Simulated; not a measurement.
The system is In2Au.

```
Au In
1.0
     0.00000    3.25100    3.25100
     3.25100    0.00000    3.25100
     3.25100    3.25100    0.00000
Au In
1 2
Cartesian
  0.0000 0.0000 0.0000
  4.8765 4.8765 4.8765
  1.6255 1.6255 1.6255
```

| Item | Value |
| --- | --- |
| Program | unnamed code |
| Task | relaxation of cell and atoms |
| Functional | PBEsol |
| Potentials or basis | built-in PAW |
| Cutoff | 420 eV (not typed: the program's choice for these potentials) |
| k mesh | 7 × 7 × 7 |
| Occupations | fermi-dirac, width 0.05 eV |
| Spin | no spin polarisation |

At the start: volume 22.91 Å³/atom.

Task: Where does the relaxation end?

Result: It ends after 4 steps and the volume is 23.46 Å³/atom (+2.4 %); space group Fm-3m (No. 225, to 0.05 Å).

The path:
```csv
step,energy change (eV),largest force (eV/Å),volume (Å³)
1,0.0000,0.0000,68.72
2,-0.0046,0.0000,71.23
3,-0.0069,0.0000,70.38
4,-0.0074,0.0000,70.38
```

Final structure:
```
CELL_PARAMETERS angstrom
0.00000 3.27691 3.27691
3.27691 0.00000 3.27691
3.27691 3.27691 0.00000
ATOMIC_POSITIONS crystal
Au 0.00000 0.00000 0.00000
In 0.75000 0.75000 0.75000
In 0.25000 0.25000 0.25000
```

Caveat: the plane-wave basis is chosen anew once the cell has moved, so the energies of steps on either side of that aren't comparable; the PAW data sets come from PBE, with cores solved anew for the run's functional, which leaves a small shift of forces and pressure.

Cost: the PBEsol cell relaxation behind this (3 atoms in its input) took 2.4 s (wall time) on 2 threads of Intel Xeon 6975P-C (Granite Rapids), with a peak memory of 0.41 GiB. Launch command: `dft run input.yaml --threads 2 --pin off --max-ram 5632MiB --backend cpu --events-out ev --progress --plain --runs-dir out`. The host was shared, so the time is rough. The program was a development build.
